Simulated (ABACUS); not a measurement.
TaC under changes of volume

One of the cells (10.985 Å³/atom); the others are scaled copies at fixed shape and fractional positions:

```
Ta C
1.0
     0.00000    2.22300    2.22300
     2.22300    0.00000    2.22300
     2.22300    2.22300    0.00000
Ta C
1 1
Direct
  0.00000 0.00000 0.00000
  0.50000 0.50000 0.50000
```

- Program: ABACUS 3.10.1
- Functional: PBE
- Potentials or basis: PseudoDojo NC SR 0.4.1 PBE standard
- Cutoff: 1361 eV
- Density cutoff: 5442 eV
- Basis: TZDP LCAO (the cutoffs set its grid)
- k mesh: 10 × 10 × 10
- Occupations: fermi-dirac, width 0.05 eV
- Spin: no spin polarisation

```csv
volume (Å³/atom),energy over the lowest point (meV/atom),pressure (GPa)
10.326,80.19,31.4
10.546,43.46,22.3
10.766,18.63,14.1
10.985,4.48,6.7
11.205,0.00,0.0
11.425,?,?
11.645,16.22,-11.4
```

**Question.** What does the run at 11.425 Å³/atom give?

**Answer.** Energy over the lowest point 4.19 meV/atom; pressure -6.0 GPa.

Worked out: A Birch-Murnaghan fit of order 3 (a polynomial in V^(-2/3)) to the other rows has its minimum at 11.21 Å³/atom with B0 = V·E''(V) = 323 GPa and B' = 4.2. It gives 4.17 meV/atom at 11.425 Å³/atom, against the run's 4.19, and -dE/dV = -6.0 GPa, against -6.0.

Energies are extrapolated to zero smearing.

Caveats: the atomic orbitals were generated for these runs and aren't a published set; the basis of atomic orbitals isn't converged, which shifts pressures, moduli and gaps.

Time and hardware: 7 timed runs behind this (PBE equation of state; inputs of 2 atoms) needed 9.6 to 11 s of wall time each (median 11 s), on 4 MPI ranks of AMD EPYC 7B13 (Zen 3). Launch command: `OMP_NUM_THREADS=1 mpirun -np 4 abacus > log`. The hosts were shared, so the times are rough.
